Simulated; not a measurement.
## ZnSe (F-43m), a vibration from a frozen displacement

Computed with DFT LDA, scalar-relativistic, plane waves, PAW. The runs took a 420 eV cutoff, a Γ-centred 8×8×8 mesh and cold smearing (0.02 eV). No spin polarisation. Energies are free energies at this smearing, counted from the undisturbed cell; pressure is positive in compression.

Reference structure (as given, not relaxed at this level; it stands at -3.4 GPa):

```yaml
crystal:
  lattice:
    - [0.00000, 2.83380, 2.83380]
    - [2.83380, 0.00000, 2.83380]
    - [2.83380, 2.83380, 0.00000]
  atoms:
    - { symbol: Zn, position: [0.00000, 0.00000, 0.00000] }
    - { symbol: Se, position: [0.75000, 0.75000, 0.75000] }
```

Every Se atom is moved by x along the Cartesian unit vector (0.000, -0.707, -0.707); the cell and all other atoms stay fixed. The cell's volume is 45.51 Å³; the moved atoms weigh 78.971 u together and the others 65.380 u. Some rows repeat others by symmetry and weren't run.

```
  x (Å)  ΔE (meV/cell) total force on the moved atoms along the move (eV/Å) pressure (GPa)
-0.2000         106.78                                                1.0983         -2.3228
-0.1750          81.20                                                0.9485         -2.5774
-0.1500          59.31                                                0.8037         -2.7964
-0.1250          40.98                                                0.6633         -2.9807
-0.1000          26.12                                                0.5262         -3.1305
-0.0750          14.65                                                0.3922         -3.2466
-0.0500           6.49                                                0.2602         -3.3293
-0.0250           1.62                                                0.1298         -3.3788
 0.0000           0.00                                                0.0000         -3.3952
 0.0250           1.62                                               -0.1298         -3.3788
 0.0500           6.49                                               -0.2602         -3.3293
 0.0750          14.65                                               -0.3922         -3.2466
 0.1000          26.12                                               -0.5262         -3.1305
 0.1250          40.98                                               -0.6633         -2.9807
 0.1500          59.31                                               -0.8037         -2.7964
 0.1750          81.20                                               -0.9485         -2.5774
 0.2000         106.78                                               -1.0983         -2.3228
```

Question: What frequency belongs to this motion?

Answer: The force constant is k = −dF/dx = 5.193 eV/Å², from the parabola through x = -0.0250, 0 and 0.0250. In every cell the moved atoms swing against the rest, so the mass is μ = m₁m₂/(m₁ + m₂) = 35.768 u, and ν̃ = 521.5 cm⁻¹ × √(|k|/μ) = 199 cm⁻¹, at this cell's pressure of -3.4 GPa. To first order in x, and within 1 %, the force on every atom lies along the move and, within each of the two groups, in proportion to the atom's mass, so this is itself a mode at the zone centre of this cell, taken without macroscopic field (the transverse frequency in a polar insulator).

Question: How far does the harmonic law reach?

Answer: At x = -0.200 Å, kx²/2 = 103.86 meV against the computed 106.78 meV (+2.8 %): the well is still close to harmonic there.

Question: The pressure changes with x². What does that say about the frequency under compression?

Answer: With E = k(V)x²/2, k ∝ V^(−2γ) and x scaling with the cell as V^(1/3), P − P0 = −∂E/∂V = (2γ − 2/3) ΔE/V. At x = 0.0500 Å, V(P − P0) = 45.51 × 0.06595 / 160.2 eV = 18.73 meV and ΔE = 6.49 meV, so γ = 1/3 + V(P − P0)/(2ΔE) = 1.78. This is the Grüneisen parameter of the motion under uniform scaling of the cell: shrinking the cell evenly by 1 % in volume raises the frequency by about 1.78 %.

Cost: 9 runs of about 1.4 core-minutes in all, on Arm Neoverse V1 (shared hosts).